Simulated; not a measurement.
## CaClF, single run

Launch command:

```bash
dft run input.yaml --threads 1 --pin off --max-ram 2560MiB --backend cpu --events-out ev --progress --plain --runs-dir out
```

input.yaml:

```yaml
crystal:
  lattice:
    - [3.879591, 0.0, 0.0]
    - [0.0, 3.879591, 0.0]
    - [0.0, 0.0, 6.792771]
  atoms:
    - { symbol: Ca, position: [0.25, 0.25, 0.1962] }
    - { symbol: Ca, position: [0.75, 0.75, 0.8038] }
    - { symbol: Cl, position: [0.25, 0.25, 0.6432] }
    - { symbol: Cl, position: [0.75, 0.75, 0.3568] }
    - { symbol: F, position: [0.75, 0.25, 0.0] }
    - { symbol: F, position: [0.25, 0.75, 0.0] }
  symmetry: { tolerance: 0.0003 }
kpoints:
  mp_grid: { grid: [5, 5, 3], shift: [0, 0, 0] }
magnetization:
  spin_polarized: false
scf:
  occupations: { method: fermi_dirac }
  max_iter: 60
hamiltonian:
  pseudopotentials: { kind: paw }
  xc: r2scan
basis:
  ecutwfc: 500
output:
  forces: true
  stress: true
  eigenvalues: true
accuracy: 2.5
```

Origin of the cell: a database entry, scaled a little.

Output:

```
Error: YAML parse error: error: line 30 column 1: unknown variant `2.5`, expected one of low, medium, high
  --> <input>:30:1
   |
28 |   stress: true
29 |   eigenvalues: true
30 | accuracy: 2.5
   | ^ unknown variant `2.5`, expected one of low, medium, high
```

Task: What is wrong with this input?

Result: It holds a value of the wrong type: `accuracy` typed as 2.5. The input was rejected before any iteration.

Timing: the run behind this (6 atoms in its input) lasted 0.02 s of wall time on one thread of Arm Neoverse V1. The host was shared, and the program was a development build.
